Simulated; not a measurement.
LiHg: energy along a strain

LiHg, Pm-3m, a = 3.287 Å (as given, not relaxed at this level: -3.2 GPa). The structure is a COD entry; whether it is the stable form wasn't checked. The program: LDA, PAW, 420 eV, Γ-centred 14×14×14 mesh on 2 atoms, Gaussian smearing 0.15 eV; no spin polarisation. Cell vectors (Å): 3.287 0.000 0.000; 0.000 3.287 0.000; 0.000 0.000 3.287. The cell is strained by x per cent times the pattern (0 0 0 0 0 1) in the order xx yy zz yz xz xy (engineering shears), with fractional coordinates held. y is the free energy over the start, V0 = 17.757 Å³/atom. Symmetry makes y even in x.

```tsv
x (%)	y (meV/atom)
-6.00	?
-3.00	1.22
0.00	0.00
1.50	0.31
3.75	1.92
4.50	2.77
5.25	3.79
```

**Question.** Fit y = c2 x² + c4 x⁴ to the other rows, get the stiffness along the pattern, and predict the missing energy.

**Answer.** Least squares on the rows shown. y = 0.1352 x² + 8.412×10⁻⁵ x⁴. The clamped-ion stiffness p·C·p = 2 × 1.352 eV × 160.2 / 17.757 Å³ = 24 GPa, which is C66 in these axes (C44 of the cubic crystal) (second derivative at the start, which stands under stress). At x = -6.00 the fit asked for gives 4.98 meV/atom. The run gave 4.96 meV/atom, so the fit is 0.02 meV/atom too high, a small miss on the scale of the series.

Spin–orbit coupling is left out, which can shift energies with elements as heavy as these.

Cost: 7 of the runs behind this (LDA single point; inputs of 2 atoms) needed 6 to 27 s of wall time each (median 26 s), on one thread (processor not recorded). The program was a development build.
